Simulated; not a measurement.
**A run on BN that went wrong**

Someone meant to compute BN with PBE, plane waves and PAW and wrote this input.

```yaml
crystal:
  lattice:
    - [0.0, 3.49531583, 2.16609124]
    - [1.2516321, 0.0, 2.16609124]
    - [1.2516321, 3.49531583, 0.0]
  atoms:
    - { symbol: B, position: [4.865e-05, 4.865e-05, 0.99995135] }
    - { symbol: "N", position: [0.66665134, 0.66665134, 0.33334866] }
basis:
  ecutwfc: 90
kpoints:
  mp_grid: { grid: [12, 12, 12] }
hamiltonian:
  xc: pbe
scf:
  occupations: { method: gaussian, width: 0.02 }
  max_iter: 77
output:
  forces: true
  stress: true
  eigenvalues: true
```

Command:

```bash
dft run input.yaml --threads 1 --pin off --max-ram 2560MiB --backend cpu --events-out ev --progress --plain --runs-dir out
```

From the log (HF is the Harris–Foulkes energy, dr2 the density residual in eV):

```text
Warning: basis.ecutwfc = 90 eV is below the records' recommended 420 eV, and the density's cutoff is lower with it unless basis.ecutrho_ratio is high enough to keep the records' density cutoff: compare with a run at a higher cutoff
Pseudopotential: B, paw, valence charge 3, recommended cutoff 420 eV (normal)
Pseudopotential: N, paw, valence charge 5, recommended cutoff 420 eV (normal)
Crystal: 2 atoms, lattice volume = 18.953 Å³
Basis set: ecut = 90 eV, 31 PW (Γ), exchange–correlation on 30×16×24 points (8 copies of the dense FFT grid, shifted against one another)
Bands: 8, of which v1, the nominal top of the filled ones, is band 4 counted from 1 (3 counted from 0)
Symmetry: 4 space group operations
Space group: Fmm2 (ITA 42), of the structure as read, at distance tolerance 2.7e-5 Å
k-points: 280 of 1728 (time reversal used)
Initial density: superposition of atomic densities, corrected by the library's trained network
SCF iter   1: HF=-519.323193 eV  Δρ=2.99e-1  dr2=1.21e1
SCF iter   2: HF=-513.495194 eV  Δρ=1.08e-1  dr2=9.35e-1
SCF iter   3: HF=-513.121653 eV  Δρ=2.94e-2  dr2=6.24e-2
SCF iter   4: HF=-513.108684 eV  Δρ=1.44e-3  dr2=3.20e-4
SCF iter   5: HF=-513.108664 eV  Δρ=1.01e-4  dr2=3.10e-6
SCF iter   6: HF=-513.107769 eV  Δρ=2.97e-5  dr2=2.59e-7
SCF iter   7: F=-513.107769 eV  HF=-513.107769 eV  Δρ=2.08e-6  dr2=5.87e-10
SCF 1 converged in 7 iterations: F = -513.107769 eV  dr2 = 5.87e-10
SCF converged after 7 iterations
Free energy (F): -513.107769 eV
E sigma→0 (E₀):  -513.107769 eV
Fermi energy:    8.093600 eV
--- Forces (eV/Å), atoms counted from 1 ---
  atom   1  B     -0.00000000    -0.00000000     0.08093187
  atom   2  N     -0.00000000     0.00000000    -0.08065451
--- Stress (GPa, compression-positive) ---
       60.796761       0.000000      -0.000000
        0.000000      -2.375221      -0.000000
       -0.000000      -0.000000      62.378397
  P = ⅓ Tr σ = 40.2666 GPa (402.666 kbar)
```

**Question.** Which fault does the input hold?
A. Too few SCF iterations allowed
B. Two atoms' positions swapped
C. Fixed occupations on a metal
D. A cutoff far under the potentials' need
E. Cartesian positions typed as fractional ones

**Answer.** D. The plane waves can't represent the pseudo-wavefunctions. The cure is the recommended cutoff.

The change to the input (which also takes the iteration limit of the reference run):

```diff
 basis:
-  ecutwfc: 90
+  ecutwfc: 420
 scf:
-  max_iter: 77
```

The mended run converges, with a gap on the mesh of 3.85 eV, a largest force of 0.010 eV/Å. The faulty run's energy lay 14.65 eV per atom higher.

The mended run took 7.4 s on 1 thread of Arm Neoverse V1, on a shared host, peak memory 0.34 GiB.

This form isn't the usual stable structure of the compound.